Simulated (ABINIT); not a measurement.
The system is SnS2 (Berndtite-2T).

```
Sn S
1.0
     3.63900    0.00000    0.00000
    -1.81950    3.15147    0.00000
     0.00000    0.00000    5.86800
Sn S
1 2
Direct
  0.00000 0.00000 0.00000
  0.66667 0.33333 0.75000
  0.33333 0.66667 0.25000
```

Base run:

* Program: ABINIT 10.8.3 (patched build)
* Functional: WC
* Potentials or basis: JTH PAW PBE v2.0 sp
* Cutoff: 544 eV
* k mesh: 8 × 8 × 5
* Occupations: fermi-dirac, width 0.05 eV
* Spin: no spin polarisation

Its results: band gap on the k mesh 1.31 eV, indirect (least direct gap 1.79 eV); largest force 0.229 eV/Å.

Question: After a change of settings the same cell gave: band gap on the k mesh 1.46 eV, indirect (least direct gap 2.00 eV); largest force 0.345 eV/Å. Which change was it?
A. functional from WC to LDA-Teter; potentials or basis from JTH PAW PBE v2.0 sp to JTH PAW LDA v2.0 sp
B. functional from WC to revPBE
C. functional from WC to OLYP; potentials or basis from JTH PAW PBE v2.0 sp to JTH PAW PBE v2.0; valence electrons from 16 to 26

Answer: B.

Caveats: the PAW data sets were made with another functional, which shifts forces and pressure a little; spin-orbit coupling is left out, which moves the levels of the heavy elements; this set keeps more shells in the core, which shifts pressures and gaps; an odd mesh through Γ misses points on the zone boundary, where band edges often lie.

Runs at the PBE level aren't shown here.

Run times: 8 timed runs behind this (inputs of 3 atoms) needed 54 s to 2 min of wall time each (median 86 s), on one thread of Arm Neoverse V1. Among them: LDA-Teter band structure, 54 s; WC band structure, 58 s; revPBE band structure (2 runs), 58 s to 1.8 min each; OLYP band structure, 2 min. Launch command: `abinit run.abi > log 2>&1`. Each time covers all that its run computed. The hosts were shared with other jobs, which can slow a run.
